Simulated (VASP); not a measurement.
Set up this calculation in VASP 6.6.1, as the native input.

```yaml
Task: single point
Functional: PBE
Potentials_or_basis: VASP PAW PBE potentials, release 64 (Zn, Se)
Cutoff: 520 eV
k_mesh: 4 × 4 × 4
Occupations: gaussian, width 0.1 eV
Spin: no spin polarisation
Dipole_correction: no
Further_INCAR_settings: ALGO = Fast; EDIFF = 1e-07; NBANDS = 60
```

The structure of ZnSe2 lies in POSCAR:

```
ZnSe2
1.0
    6.3741288200      0.0000000000      0.0000000000
    0.0000000000      6.3741288200      0.0000000000
    0.0000000000      0.0000000000      6.3741288200
Zn Se
4 8
Direct
    0.5000000000      0.5000000000      0.0000000000
    0.5000000000      0.0000000000      0.5000000000
    0.0000000000      0.5000000000      0.5000000000
    0.0000000000      0.0000000000      0.0000000000
    0.1085230000      0.8914769900      0.3914769900
    0.8914769900      0.3914769900      0.1085230000
    0.3914769900      0.1085230000      0.8914769900
    0.6085230100      0.6085230100      0.6085230100
    0.8914769900      0.1085230000      0.6085230100
    0.1085230000      0.6085230100      0.8914769900
    0.6085230100      0.8914769900      0.1085230000
    0.3914769900      0.3914769900      0.3914769900
```

The cell comes from a database or a generator and needn't be the stable form of this composition.

These files were run (other wordings do the same):

INCAR

```
PREC = Accurate ; ENCUT = 520
EDIFF = 1E-7 ; ISMEAR = 0
SIGMA = 0.1 ; LREAL = False
LASPH = True ; NELM = 100
ALGO = Fast ; ISIF = 2
LWAVE = False ; LCHARG = True
GGA = PE ; LELF = True
LVHAR = True ; NBANDS = 60
```

KPOINTS

```
regular mesh
0
Gamma
  4 4 4
```

Potentials or basis: VASP PAW PBE potentials, release 64 (Zn, Se).

Command:

```sh
$ cat potpaw_PBE.64/Zn/POTCAR potpaw_PBE.64/Se/POTCAR > POTCAR
$ mpirun -np 1 vasp_std > vasp.out
```

It gave:

```json
{"Pressure": "-0.1 GPa", "Largest force": "0.013 eV/Å", "Band gap on the k mesh": "0.80 eV, indirect (least direct gap 0.93 eV)"}
```

Wall time 3.4 min on 1 thread of AMD EPYC 7R13 Processor (Zen 3), with other jobs on the host, peak memory 0.36 GiB.
